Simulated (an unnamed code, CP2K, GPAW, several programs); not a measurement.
**TaAlO₄ (Cmmm): methods side by side**

TaAlO₄ (Cmmm) from a database of computed structures, relaxed with r2SCAN in the unnamed code, was computed with several methods. Space group Cmmm (No. 65), orthorhombic; conventional cell a = 6.380 Å, b = 6.496 Å, c = 2.987 Å, 10.32 Å³ an atom. Around Ta lie 6 O at 1.97–1.99 Å; around Al lie 6 O at 1.93–1.94 Å; around O lie 2 Al at 1.93 Å and 1 Ta at 1.97 Å; around O lie 1 Al at 1.94 Å and 2 Ta at 1.99 Å. No spin polarisation and no zero-point or thermal motion.

```xyz
6
Lattice="3.1898 -3.2480 0.0000 3.1898 3.2480 0.0000 0.0000 0.0000 2.9871" Properties=species:S:1:pos:R:3 pbc="T T T"
Ta    0.0000    0.0000    0.0000
Al    3.1898    0.0000    1.4936
O     4.4130    0.0000    0.0000
O     3.1898   -1.9400    1.4936
O     3.1898    1.9400    1.4936
O     1.9666    0.0000    0.0000
```

Gaps and times are for a single point on this cell; volume and bulk modulus come from each method's own relaxation or energy curve at fixed shape, which is too stiff where a cell has free coordinates or axes. Times are rough, from shared hosts (Arm Neoverse V1), and each method has its own mesh and cell size. A double dagger marks a value from a curve with shape and coordinates held. Gaps from k meshes are read at a limited set of points (mesh, symmetry points, PBE's band edges), so each method's own least gap may be somewhat smaller. Minimal bases can be far off for gaps. GLLB-SC's gap includes the derivative discontinuity. d marks a direct gap, i an indirect one (no mark: not told apart), a dash a value that wasn't computed or didn't pass its checks.

```tsv
method	kind	gap (eV)	own volume (Å³/atom)	bulk modulus (GPa)	atoms computed	processor time
light PBE (260 eV, its own mesh)	light plane-wave	1.96 d	–	–	6	1.2 s
PBE	semilocal	1.97 d	10.61	250‡	6	7.7 s
PBE/SZV (CP2K)	small basis	1.12 d	10.94‡	230‡	6	–
r2SCAN	semilocal	2.41 d	10.32	277‡	6	20 s
GLLB-SC (GPAW)	model potential	4.20	–	–	6	–
PBE/DZVP (CP2K)	small basis	1.88 d	10.43‡	251‡	6	–
```

Against r2SCAN (2.41 eV) the nearest gap at the points sampled is that of PBE (-0.44 eV) and the farthest that of GLLB-SC (GPAW) (+1.80 eV). r2SCAN is only a yardstick of convenience: semilocal gaps usually lie below measured ones, which GLLB-SC and hybrids aim to mend.

Volumes against r2SCAN's: PBE +2.9 %.

No spin-orbit coupling is included; it can move band edges with weight on the heavy atoms by tenths of an eV.
